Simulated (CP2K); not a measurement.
# TlCl in CP2K: the effect of functional

Crystal: TlCl.

```
Tl Cl
1.0
     3.83400    0.00000    0.00000
     0.00000    3.83400    0.00000
     0.00000    0.00000    3.83400
Tl Cl
1 1
Direct
  0.00000 0.00000 0.00000
  0.50000 0.50000 0.50000
```

Alike in all runs:

* Program: CP2K 2026.2
* Task: band structure
* Potentials or basis: POTENTIAL_UZH Tl GTH-PBE-q13, Cl GTH-PBE-q7; TZVP-MOLOPT-PBE-GTH basis
* Density cutoff: 9184 eV
* k mesh: 7 × 7 × 7
* Occupations: fermi-dirac, width 0.05 eV
* Spin: no spin polarisation

```csv
functional,pressure (GPa)
LDA,-2.7
PBEsol,-1.1
BLYP,?
vdW-DF-cx,-0.8
PW91,1.2
r2SCAN,-0.2
```

Question: What does the run with functional BLYP give?

Answer: Pressure 3.8 GPa.

Caveats: the potentials were made for another functional, which shifts forces and pressure; the basis of atomic orbitals isn't converged, which shifts pressures, moduli and gaps.

Runs at the PBE level aren't shown here.

Timing: 6 timed runs behind this (inputs of 2 atoms) took 20 to 51 s of wall time each (median 22 s), on one thread of Arm Neoverse V2. Among them: LDA band structure, 20 s; r2SCAN band structure, 51 s. This isn't a like-for-like benchmark. The hosts were shared, so the times are rough.
